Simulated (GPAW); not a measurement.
# InP (P6_3mc) in GPAW: notebook, part 2 of 2

GPAW 26.7.0.

### 4 Band structure, PBEsol

run.py

```python
from ase import Atoms
from ase.dft.bandgap import bandgap
from ase.io import write
from ase.units import GPa
from gpaw import GPAW, PW, setup_paths

setup_paths.insert(0, '.')

atoms = Atoms(['In', 'In', 'P', 'P'],
              cell=[[4.1681106533, 0.0, 0.0],
                    [-2.0840553266, 3.6096897115, 0.0],
                    [0.0, 0.0, 6.83999007]],
              scaled_positions=[[0.3333333333, 0.6666666667, 0.00019625],
                                [0.6666666667, 0.3333333333, 0.50019625],
                                [0.3333333333, 0.6666666667, 0.37480475],
                                [0.6666666667, 0.3333333333, 0.87480475]],
              pbc=True)

calc = GPAW(mode=PW(600),
            xc='PBEsol',
            kpts={'size': (7, 7, 4), 'gamma': True},
            occupations={'name': 'fermi-dirac', 'width': 0.05},
            nbands=31,
            convergence={'density': 1e-05, 'energy': 1e-05},
            maxiter=150,
            txt='gpaw.txt')
atoms.calc = calc
energy = atoms.get_potential_energy()
forces = atoms.get_forces()
stress = atoms.get_stress()
calc.write('gs.gpw')
write('result.traj', atoms)
print(f'Energy: {energy:.6f} eV')
print('Forces (eV/A):')
print(forces.round(4))
print('Stress (GPa):', (stress / GPa).round(3))
print('Fermi level:', round(calc.get_fermi_level(), 4), 'eV')
print(f'Gap: {bandgap(calc)[0]:.4f} eV, direct: {bandgap(calc, direct=True)[0]:.4f} eV')

path = atoms.cell.bandpath('GMKGALHA,LM,KH', npoints=80, eps=1e-4)
bs_calc = calc.fixed_density(kpts=path, symmetry='off', nbands=51,
                             convergence={'bands': 'CBM+6.0', 'eigenstates': 1e-6}, txt='bands.txt')
bs = bs_calc.band_structure()
bs.write('bs.json')
print(f'Gap on the path: {bandgap(bs_calc)[0]:.4f} eV')
```

Potentials or basis: PAW data sets generated in the run's folder for this functional, pw.

Started as:

```
$ gpaw-setup -f PBEsol In P
$ OMP_NUM_THREADS=1 python run.py
```

gpaw.txt:

```text
__  _  _
 | _ |_)|_||  |
 |__||  | ||/\| - 26.7.0

Input parameters:
  mode=PW(ecut=600.0),
  convergence={'density': 1e-05, 'energy': 1e-05},
  kpts=MonkhorstPack(size=(7, 7, 4), gamma=True),
  maxiter=150,
  nbands=31,
  occupations=Occupations(name='fermi-dirac', width=0.05),
  xc=XC(name='PBEsol')

Diagonalizing LCAO Hamiltonian
Converting LCAO to pw mode

            P

            In
        P

        In

Atoms  # Å, Bohr magnetons
|   | symbol |         x |        y |        z |    initial magnetic moments |
|---|--------|-----------|----------|----------|-----------------------------|
| 0 |     In | -0.000000 | 2.406460 | 0.001342 | ( 0.0000,  0.0000,  0.0000) |
| 1 |     In |  2.084055 | 1.203230 | 3.421337 | ( 0.0000,  0.0000,  0.0000) |
| 2 |      P | -0.000000 | 2.406460 | 2.563661 | ( 0.0000,  0.0000,  0.0000) |
| 3 |      P |  2.084055 | 1.203230 | 5.983656 | ( 0.0000,  0.0000,  0.0000) |

Unit cell  # Å
| periodic |         x |        y |        z |  lengths |     angles |
|----------|-----------|----------|----------|----------|------------|
|      yes |  4.168111 | 0.000000 | 0.000000 | 4.168111 |  90.000000 |
|      yes | -2.084055 | 3.609690 | 0.000000 | 4.168111 |  90.000000 |
|      yes |  0.000000 | 0.000000 | 6.839990 | 6.839990 | 120.000000 |

Number of symmetries: 6
Symmetry operations  # r_c * U_cc + t_c -> r_c
|   | kind |            matrix            |
|---|------|------------------------------|
| 0 |  σ   |  1, 1, 0,  0,-1, 0,  0, 0, 1 |
| 1 |  E   |  1, 0, 0,  0, 1, 0,  0, 0, 1 |
| 2 |  C3  |  0, 1, 0, -1,-1, 0,  0, 0, 1 |
| 3 |  σ   |  0,-1, 0, -1, 0, 0,  0, 0, 1 |
| 4 |  σ   | -1, 0, 0,  1, 1, 0,  0, 0, 1 |
| 5 |  C3  | -1,-1, 0,  1, 0, 0,  0, 0, 1 |

BZ-sampling:
  Number of BZ points: 196
  Number of IBZ points: 28

  Monkhorst-Pack size: [7, 7, 4]
  Monkhorst-Pack shift: [0.0, 0.0, 0.125]

K-points  # in reciprocal-cell coordinates
|     |                                coordinates |     weight |
|-----|--------------------------------------------|------------|
|   0 | (  0.00000000,   0.00000000,   0.00000000) | 0.00510204 |
|   1 | (  0.00000000,   0.00000000,   0.25000000) | 0.01020408 |
|   2 | (  0.00000000,   0.00000000,   0.50000000) | 0.00510204 |
|   3 | (  0.14285714,   0.00000000,  -0.25000000) | 0.03061224 |
|   4 | (  0.14285714,   0.00000000,   0.00000000) | 0.03061224 |
|   5 | (  0.14285714,   0.00000000,   0.25000000) | 0.03061224 |
|   6 | (  0.14285714,   0.00000000,   0.50000000) | 0.03061224 |
|   7 | (  0.28571429,  -0.14285714,   0.00000000) | 0.03061224 |
|   8 | (  0.28571429,  -0.14285714,   0.25000000) | 0.06122449 |
|   9 | (  0.28571429,  -0.14285714,   0.50000000) | 0.03061224 |
| ... |                                            |            |
|  27 | (  0.42857143,   0.42857143,   0.50000000) | 0.03061224 |

Plane wave coefficients: 3458
Cutoff: 600.0 eV

Spin-components: 1 (collinear spins)
Bands:           31
Projectors:      22
Spin-degeneracy: 2
Datatype:        complex128

Parallelization:
  kpt:    1
  domain: 1
  band:   1

Density:
  Valence electrons: 36.0
  Components: 1
  Grid points: [24 24 40]
  Charge: 0.0  # |e|

Potential:
  Grid points: [24 24 40]

species:
  In:
    name:    Indium
    Z:       49.0
    valence: 13
    core:    36
    charge:  0.0  # [|e|]
    compensation charges:
      type: gauss
      rc: 0.36  # [Å]
      lmax: 2
    cutoffs:
      filter: 2.09  # [Å]
      core: 2.48  # [Å]
    projectors
    | kind |    occ | energy [eV] | rcut [Å] |
    |------|--------|-------------|----------|
    |   5s |  2.000 |      -8.248 |    1.185 |
    |   5p |  1.000 |      -2.521 |    1.244 |
    |   4d | 10.000 |     -18.596 |    1.148 |
    |    s |        |      18.964 |    1.185 |
    |    p |        |      24.691 |    1.244 |
    |    d |        |       8.615 |    1.148 |

    Using partial waves for In as LCAO basis

  P:
    name:    Phosphorus
    Z:       15.0
    valence: 5
    core:    10
    charge:  0.0  # [|e|]
    compensation charges:
      type: gauss
      rc: 0.30  # [Å]
      lmax: 2
    cutoffs:
      filter: 1.69  # [Å]
      core: 1.81  # [Å]
    projectors
    | kind |    occ | energy [eV] | rcut [Å] |
    |------|--------|-------------|----------|
    |   3s |  2.000 |     -13.916 |    0.953 |
    |   3p |  3.000 |      -5.479 |    0.953 |
    |    s |        |      13.296 |    0.953 |
    |    p |        |      21.732 |    0.953 |
    |    d |        |       0.000 |    0.953 |

    Using partial waves for P as LCAO basis

Reference energy: -338379.001931  # eV

eigensolver:
[... 26 lines left out ...]
convergence criteria:
- Maximum integral of absolute [dens]ity change: 1e-05 electrons / valence electron
- Maximum [total energy] change in last 3 cyles: 1e-05 eV / valence electron
- Maximum integral of absolute [eigenst]ate change: 4e-08 eV^2 / valence electron
maximum number of iterations: 150

SCF iterations
|iter     | |      energy | eigst |  dens |
|---------|-|-------------|-------|-------|
|iter:   1| |  -19.425610 | -0.27 |       |
|iter:   2| |  -19.286371 | -2.16 | -1.13 |
|iter:   3| |  -18.746158 | -1.71 | -1.18 |
|iter:   4| |  -18.738087 | -3.17 | -1.75 |
|iter:   5| |  -18.737434 | -3.95 | -2.29 |
|iter:   6| |  -18.737501 | -5.25 | -3.01 |
|iter:   7| |  -18.737509c| -6.20 | -3.53 |
|iter:   8| |  -18.737507c| -6.85 | -3.89 |
|iter:   9| |  -18.737507c| -8.27c| -4.78 |
|iter:  10| |  -18.737507c| -8.87c| -5.40c|

Converged in 10 steps
Energy contributions relative to reference atoms: (reference = -338379.001931)

Energy contributions:
  Kinetic:          36.940082
  Coulomb:         -34.519616
  Zero:              0.245771
  External:          0.000000
  Xc:              -21.403723
  Entropy:          -0.000041
  Spinorbit:         0.000000
  ----------------------------
  Free energy:     -18.737528
  Extrapolated:    -18.737507

dipole moment: (-0.000005, 0.000006, -19.794746)  # |e|*Ang

Fermi level: 4.930
Eigenvalues  # (at kpt = [0.000, 0.000, 0.000])
| band index |      eig [eV] | occ [0-2] |
|------------|---------------|-----------|
|          0 |        -9.563 |     2.000 |
|        ... |               |           |
|         10 |        -6.822 |     2.000 |
|         11 |        -5.130 |     2.000 |
|         12 |        -1.106 |     2.000 |
|         13 |         3.605 |     2.000 |
|         14 |         3.605 |     2.000 |
|         15 |         4.524 |     1.999 |
[... 8 lines left out ...]
|         24 |         9.988 |     0.000 |
|         25 |        12.120 |     0.000 |
|        ... |               |           |
|         30 |        14.144 |     0.000 |

Gap: 0.555 eV
Transition (v -> c):
  (s=0, k=0, n=17, [0.00, 0.00, 0.00]) -> (s=0, k=0, n=18, [0.00, 0.00, 0.00])
No difference between direct/indirect transitions

Forces  # eV/Ang
|        x |        y |        z |
|----------|----------|----------|
|  0.00000 | -0.00000 | -0.00252 |  # In   0
|  0.00000 |  0.00000 | -0.00264 |  # In   1
|  0.00000 |  0.00000 |  0.00242 |  # P    2
| -0.00000 |  0.00000 |  0.00256 |  # P    3

Stress tensor  # eV/Ang^3
|         x |         y |        z |
|-----------|-----------|----------|
|  0.007000 | -0.000000 | 0.000000 |
| -0.000000 |  0.007000 | 0.000000 |
|  0.000000 |  0.000000 | 0.007105 |

# Writing to gs.gpw (mode='')
```

Hardware: 1 thread of Arm Neoverse V1, shared host.

Results:

```
Free energy             : -18.7375 eV
Pressure                : -1.1 GPa
Band gap on the k mesh  : 0.56 eV, direct
Band gap along the path : 0.56 eV, direct
```

Forces on the atoms (eV/Å):
```
In   0.000  0.000 -0.003
In   0.000  0.000 -0.003
P    0.000  0.000  0.002
P    0.000  0.000  0.003
```

Levels at the corners of the path, in eV from the valence-band top:
```tsv
point	band 14	band 15	band 16	band 17	band 18	band 19	band 20	band 21	band 22	band 23
Γ	-1.03	-1.03	-0.11	0.00	0.00	0.56	1.10	3.85	3.85	4.14
M	-4.89	-3.48	-2.32	-1.96	-1.00	1.75	2.42	3.58	4.68	5.48
K	-5.26	-3.88	-2.55	-2.55	-2.31	2.50	4.18	4.18	6.15	6.15
Γ	-1.03	-1.03	-0.11	0.00	0.00	0.56	1.10	3.85	3.85	4.14
A	-3.51	-0.57	-0.57	-0.57	-0.57	1.67	1.67	4.45	4.45	4.45
L	-5.70	-1.81	-1.81	-1.75	-1.75	1.66	1.66	3.21	3.21	6.49
H	-5.67	-3.24	-3.24	-1.45	-1.45	2.43	2.43	4.55	4.55	5.47
A	-3.51	-0.57	-0.57	-0.57	-0.57	1.67	1.67	4.45	4.45	4.45
L	-5.70	-1.81	-1.81	-1.75	-1.75	1.66	1.66	3.21	3.21	6.49
M	-4.89	-3.48	-2.32	-1.96	-1.00	1.75	2.42	3.58	4.68	5.48
K	-5.26	-3.88	-2.55	-2.55	-2.31	2.50	4.18	4.18	6.15	6.15
H	-5.67	-3.24	-3.24	-1.45	-1.45	2.43	2.43	4.55	4.55	5.47
```

Caveat: spin-orbit coupling is left out, which moves the levels of the heavy elements.

### 5 The runs side by side

```tsv
level	potentials or basis	k mesh	band points	gap on the mesh (eV)	pressure (GPa)
PBEsol	PAW data sets generated in the run's folder for this functional, pw	6 × 6 × 3	100	0.55	-1.1
r2SCAN	GPAW PAW data sets (gpaw-data 1.2.1), pw	6 × 6 × 3	100	1.08	-0.1
PBEsol	PAW data sets generated in the run's folder for this functional, pw	7 × 7 × 4	80	0.56	-1.1
```

Alike in all rows: task band structure; no spin polarisation; cell as given; cutoff (eV) 600; smearing fermi-dirac 0.05 eV.

Caveats: spin-orbit coupling is left out, which moves the levels of the heavy elements; the PAW data sets were made with another functional, which shifts forces and pressure a little (some runs).

Absolute energies hang on the potentials; compare differences alone.
